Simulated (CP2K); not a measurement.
Runs of CP2K 2026.2 on TlBr. Symmetry: Pm-3m, No. 221, cubic system. Conventional cell: a = 3.980 Å, b = 3.980 Å, c = 3.980 Å, α = 90.00°, β = 90.00°, γ = 90.00°. Tl (site symmetry m-3m) has 8 Br at 3.45 Å as nearest neighbours. Around Br (site symmetry m-3m) lie 8 Tl at 3.45 Å. 

| level | pressure (GPa) |
| --- | --- |
| PBEsol | (b) |
| M06-L | 0.9 |
| LDA | (a) |
| OLYP | 4.4 |
| revPBE | 2.8 |

Alike in all rows: task band structure; potentials or basis POTENTIAL_UZH Tl GTH-PBE-q13, Br GTH-PBE-q7; TZVP-MOLOPT-PBE-GTH basis; no spin polarisation; cell as given; k mesh 7 × 7 × 7; smearing fermi-dirac 0.05 eV.

**Question.** Fill in the values left out.

**Answer.** (a) -2.3; (b) -0.9.

Caveats: the potentials were made for another functional, which shifts forces and pressure; the basis of atomic orbitals isn't converged, which shifts pressures, moduli and gaps.

Runs at the PBE level aren't shown here.

Timing: 5 timed runs behind this (inputs of 2 atoms) took 20 to 49 s of wall time each (median 22 s), on one thread of Arm Neoverse V2. Among them: LDA band structure, 20 s; M06-L band structure, 49 s. This isn't a like-for-like benchmark. The hosts were shared with other jobs.
